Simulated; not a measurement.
Relaxation of Ti8Si7Sn

Level of theory: DFT r2SCAN, scalar-relativistic, plane waves, PAW. (500 eV cutoff, 6×6×6 k-mesh, Gaussian smearing of 0.10 eV, no spin polarisation)

What was changed: 1 of 8 Si sites taken by Sn, cell and atoms relaxed.

Command:

```bash
dft run input.yaml --threads 2 --pin off --max-ram 5120MiB --backend cpu --events-out ev --progress --plain --runs-dir out
```

Input:

```yaml
crystal:
  lattice:
    - [-3.6712190244, 0.0, 4.2477503237]
    - [-3.6712190244, 0.0, -4.2477503237]
    - [0.0, -7.6836592508, 0.0]
  atoms:
    - { symbol: Ti, position: [0.5253786579, 0.4746213421, 0.5] }
    - { symbol: Ti, position: [0.0253786579, 0.9746213421, 0.5] }
    - { symbol: Ti, position: [0.5253763849, 0.9746236151, 0.5] }
    - { symbol: Ti, position: [0.0253763849, 0.4746236151, 0.5] }
    - { symbol: Ti, position: [0.5253747191, 0.9746252809, 1.0] }
    - { symbol: Ti, position: [0.0253747191, 0.4746252809, 1.0] }
    - { symbol: Ti, position: [0.5253771253, 0.4746228747, 1.0] }
    - { symbol: Ti, position: [0.0253771253, 0.9746228747, 1.0] }
    - { symbol: Si, position: [0.7753731731, 0.2246268269, 0.249998363] }
    - { symbol: Si, position: [0.2753731731, 0.7246268269, 0.249998363] }
    - { symbol: Si, position: [0.2753731731, 0.7246268269, 0.750001637] }
    - { symbol: Si, position: [0.7753731731, 0.2246268269, 0.750001637] }
    - { symbol: Sn, position: [0.2753733834, 0.2246266166, 0.7499966131] }
    - { symbol: Si, position: [0.7753733834, 0.7246266166, 0.7499966131] }
    - { symbol: Si, position: [0.2753733834, 0.2246266166, 0.2500033869] }
    - { symbol: Si, position: [0.7753733834, 0.7246266166, 0.2500033869] }
basis:
  ecutwfc: 500
kpoints:
  mp_grid: { grid: [6, 6, 6] }
hamiltonian:
  xc: r2scan
scf:
  occupations: { method: gaussian, width: 0.1 }
output:
  forces: true
  stress: true
  eigenvalues: true
relax:
  adjacent_minimum: "off"
  f_tol: 0.015
  max_steps: 60
  cell: { stress_tol: 0.15 }
```

F is the free energy. Steps run on the plane waves of an earlier cell, but the last one, and at times one on the way, on a freshly chosen basis, so a repeated geometry can differ a little in energy.

Steps:

```csv
step,F − F(1) (eV),largest force component (eV/Å),V (Å³/atom),P (GPa)
1,0.0000,0.939,14.978,1.10
2,-0.2854,0.551,15.146,-0.58
3,-0.3546,0.059,15.075,-0.04
4,-0.3595,0.028,15.072,0.10
5,-0.3603,0.005,15.096,-0.03
6,-0.3609,0.005,15.096,-0.03
```

Relaxed structure:

```cif
data_structure
_symmetry_space_group_name_H-M 'P 1'
_symmetry_Int_Tables_number 1
_cell_length_a 5.6437
_cell_length_b 5.6437
_cell_length_c 7.6677
_cell_angle_alpha 90.000
_cell_angle_beta 90.000
_cell_angle_gamma 98.512
_cell_volume 241.54
loop_
_atom_site_label
_atom_site_type_symbol
_atom_site_fract_x
_atom_site_fract_y
_atom_site_fract_z
_atom_site_occupancy
Ti1 Ti 0.53913 0.48838 0.48889 1
Ti2 Ti 0.01162 0.96087 0.48889 1
Ti3 Ti 0.52260 0.97740 0.49373 1
Ti4 Ti 0.02815 0.47185 0.49373 1
Ti5 Ti 0.52260 0.97740 0.00627 1
Ti6 Ti 0.02815 0.47185 0.00627 1
Ti7 Ti 0.53913 0.48838 0.01111 1
Ti8 Ti 0.01162 0.96087 0.01111 1
Si1 Si 0.77538 0.22462 0.25000 1
Si2 Si 0.27538 0.72462 0.25000 1
Si3 Si 0.27538 0.72462 0.75000 1
Si4 Si 0.77538 0.22462 0.75000 1
Sn1 Sn 0.27538 0.22462 0.75000 1
Si5 Si 0.77538 0.72462 0.75000 1
Si6 Si 0.27538 0.22462 0.25000 1
Si7 Si 0.77538 0.72462 0.25000 1
```

It takes space group Cmmm (No. 65, orthorhombic). Conventional cell: a = 7.367 Å, b = 8.552 Å, c = 7.668 Å, α = 90.00°, β = 90.00°, γ = 90.00°. Ti (site symmetry m) has 7 Si at 2.53 to 2.93 Å and 4 Ti at 2.78 to 2.87 Å and 1 Sn at 2.79 Å as nearest neighbours. Ti (site symmetry m) is surrounded by 7 Si at 2.62 to 2.92 Å and 4 Ti at 2.78 to 2.87 Å and 1 Sn at 2.89 Å. Si (site symmetry 2/m) has 8 Ti at 2.62 to 2.82 Å and 4 Si at 2.82 Å as nearest neighbours. Around Si (site symmetry 2/m) lie 8 Ti at 2.69 to 2.93 Å and 2 Sn at 2.82 Å and 2 Si at 2.82 Å. Around Sn (site symmetry mmm) lie 8 Ti at 2.79 to 2.89 Å and 4 Si at 2.82 Å. Si (site symmetry mmm) has 8 Ti at 2.65 to 2.92 Å and 4 Si at 2.82 Å as nearest neighbours. Si (site symmetry mmm) is surrounded by 8 Ti at 2.67 to 2.82 Å and 4 Si at 2.82 Å. Si (site symmetry mmm) is surrounded by 8 Ti at 2.53 to 2.86 Å and 4 Si at 2.82 Å.

The run converged. The run took 6.4 min on 2 threads of Oxide Virtual Turin-like Processor (Zen 5), with other jobs on the host, peak memory 1.8 GiB.